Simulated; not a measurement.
input.yaml

```yaml
crystal:
  lattice:
    - [4.6509005099, 0.0, 0.0]
    - [0.0, 4.6509005099, 0.0]
    - [0.0, 0.0, 4.6509005099]
  atoms:
    - { symbol: Ca, position: [0.0, 0.5, 0.5] }
    - { symbol: Ca, position: [0.5, 0.0, 0.5] }
    - { symbol: Ca, position: [0.5, 0.5, 0.0] }
    - { symbol: Pb, position: [0.0, 0.0, 0.0] }
    - { symbol: O, position: [0.5, 0.5, 0.5] }
basis:
  ecutwfc: 420
kpoints:
  mp_grid: { grid: [8, 8, 8] }
hamiltonian:
  xc: pbesol
scf:
  occupations: { method: gaussian, width: 0.1 }
output:
  forces: true
  stress: true
  eigenvalues: true
```

Run as
```bash
dft run input.yaml --threads 2 --pin off --max-ram 5120MiB --backend cpu --events-out ev --progress --plain --runs-dir out
```

Method: DFT PBEsol, scalar-relativistic, plane waves, PAW.

Abridged output:

```
Pseudopotentials: kind: paw
Pseudopotential: Ca, paw, valence charge 10, recommended cutoff 420 eV (normal)
Pseudopotential: Pb, paw, valence charge 14, recommended cutoff 420 eV (normal)
Pseudopotential: O, paw, valence charge 6, recommended cutoff 420 eV (normal)
Functional definition: PBEsol
Crystal: 5 atoms, lattice volume = 100.603 Å³
Basis set: ecut = 420 eV, 1935 PW (Γ), exchange–correlation on 64×64×64 points (8 copies of the dense FFT grid, shifted against one another)
Bands: 30, of which v1, the nominal top of the filled ones, is band 25 counted from 1 (24 counted from 0)
Symmetry: 48 space group operations
Space group: Pm-3m (ITA 221), of the structure as read, at distance tolerance 4.7e-5 Å
k-points: 35 of 512
Initial density: superposition of atomic densities (neutral atoms: chi_scale 0, normalization atom), corrected by the library's trained network
Initial wavefunctions: pseudopotential atomic-orbital guess
Functional: x = pbesol(κ = 0.804, μ = 0.12345679), c = pbesol(β = 0.046)
SCF iter   1: F=—  HF=-17702.411723 eV  |F-HF|=—  |Δ(HF+E_count)|=         —  Δρ=7.03e-3  dr2=4.29e-2  ethr=1.77e-3  ⟨swp⟩=8.7  Hψ=5169  notcnv=0
SCF iter   2: F=—  HF=-17702.401382 eV  |F-HF|=—  |Δ(HF+E_count)|=   1.03e-2  Δρ=2.50e-3  dr2=4.75e-3  ethr=8.59e-5  ⟨swp⟩=2.0  Hψ=1890  notcnv=0  defer=19
SCF iter   3: F=—  HF=-17702.400297 eV  |F-HF|=—  |Δ(HF+E_count)|=   1.09e-3  Δρ=9.79e-4  dr2=9.11e-4  ethr=9.49e-6  ⟨swp⟩=2.0  Hψ=1418  notcnv=0  defer=19
SCF iter   4: F=—  HF=-17702.400111 eV  |F-HF|=—  |Δ(HF+E_count)|=   1.86e-4  Δρ=3.30e-4  dr2=1.02e-4  ethr=1.82e-6  ⟨swp⟩=3.0  Hψ=1997  notcnv=0  defer=19
SCF iter   5: F=—  HF=-17702.400098 eV  |F-HF|=—  |Δ(HF+E_count)|=   1.25e-5  Δρ=6.61e-5  dr2=4.82e-6  ethr=2.03e-7  ⟨swp⟩=2.3  Hψ=1770  notcnv=0  defer=19
SCF iter   6: F=—  HF=-17702.399884 eV  |F-HF|=—  |Δ(HF+E_count)|=   2.14e-4  Δρ=1.91e-5  dr2=2.76e-7  ethr=9.64e-9  ⟨swp⟩=2.0  Hψ=1892  notcnv=0  defer=19
SCF iter   7: F=-17702.399884 eV  HF=-17702.399884 eV  |F-HF|=1.39e-8  |Δ(HF+E_count)|=   2.93e-8  Δρ=4.72e-6  dr2=1.81e-8  ethr=2.00e-10  ⟨swp⟩=9.6  Hψ=4656  notcnv=0
SCF 1 converged in 7 iterations: F = -17702.399884 eV  dr2 = 1.81e-8
SCF converged after 7 iterations
Free energy (F): -17702.399884 eV
Harris-Foulkes:  -17702.399884 eV  (|F-HF|=1.39e-8)
Internal energy: -17702.399208 eV  (E = F + TS)
E sigma→0 (E₀):  -17702.399546 eV
Entropy (-TS):   -0.000676 eV (-0.135 meV/atom)
Fermi energy:    11.105367 eV
--- Per-component energies (eV) ---
  E_band       = -345.590961
  E_kinetic    = 1314.241406
  E_local      = -3236.958659  (includes V_loc(G=0)·N_el)
  E_nonlocal   = 594.148119
  E_hartree    = 1151.089810
  E_xc         = -704.297261
  E_vxc        = -744.349390  (∫ρ·V_xc dr)
  E_paw        = -12923.812226  (= ΣΔE_a)
  E_vpaw       = -574.854049  (= ΣTr[D̂ρ^β])
  E_aug_tail   = 0.002481  (compensation charges beyond the density's cutoff)
  E_ewald      = -3897.266667
  E_core_change = 0.453787  (= ΣΔE_core)
  E_smearing   = -0.000676  (= −TS)
--- Forces (eV/Å), atoms counted from 1 ---
  atom   1  Ca     0.00000000     0.00000000     0.00000000
  atom   2  Ca     0.00000000     0.00000000     0.00000000
  atom   3  Ca     0.00000000     0.00000000     0.00000000
  atom   4  Pb     0.00000000     0.00000000     0.00000000
  atom   5  O      0.00000000     0.00000000     0.00000000
--- Stress (GPa, compression-positive) ---
        6.591421       0.000000       0.000000
        0.000000       6.591421       0.000000
        0.000000       0.000000       6.591421
  P = ⅓ Tr σ = 6.5914 GPa (65.914 kbar)
--- Band table (eV; the first three rows and the last of 35) ---
  k-point 0: bands = ["-29.8656", "-29.7232", "-29.7232", "-11.2861", "-11.2861", "-11.2861", "-10.8956", "-10.8956", "-10.8956", "-10.7315", "-10.7315", "-10.7315", "-8.1042", "-5.1341", "-5.1341", "-5.1341", "-5.1281", "-5.1281", "1.9266", "6.7713", "6.7713", "6.7713", "11.0329", "11.0329", "11.3387", "11.3387", "11.3387", "11.7253", "11.7253", "11.7253"]
  k-point 1: bands = ["-29.8608", "-29.7279", "-29.7232", "-11.2946", "-11.2745", "-11.2745", "-10.9004", "-10.9004", "-10.8985", "-10.7867", "-10.7400", "-10.7400", "-8.0061", "-5.1339", "-5.1313", "-5.1313", "-5.1257", "-5.1243", "2.0007", "6.6009", "6.7504", "6.7504", "10.0128", "10.9216", "10.9216", "11.1584", "11.7710", "11.8157", "12.2511", "12.2511"]
  k-point 2: bands = ["-29.8473", "-29.7408", "-29.7230", "-11.3178", "-11.2434", "-11.2434", "-10.9152", "-10.9152", "-10.9056", "-10.9034", "-10.7599", "-10.7599", "-7.7805", "-5.1335", "-5.1246", "-5.1246", "-5.1197", "-5.1152", "2.1938", "6.2200", "6.7018", "6.7018", "8.8085", "10.4932", "10.4932", "11.5097", "11.8940", "12.2864", "13.0005", "13.0005"]
  k-point 34: bands = ["-29.7681", "-29.7681", "-29.7681", "-12.2430", "-11.1954", "-11.1954", "-11.1954", "-10.7248", "-10.7248", "-10.7248", "-10.7185", "-10.7185", "-6.6296", "-5.1414", "-5.1414", "-5.1414", "-5.0911", "-5.0911", "2.7845", "5.3047", "5.3047", "5.3047", "9.4482", "9.4482", "9.4482", "12.2735", "12.2735", "12.2735", "13.7837", "13.7837"]
```

The run converged.

It took 2.9 s on 2 threads of Arm Neoverse V2, on a shared host, peak memory 0.39 GiB.

Spin–orbit coupling is left out, which can shift energies with elements as heavy as these.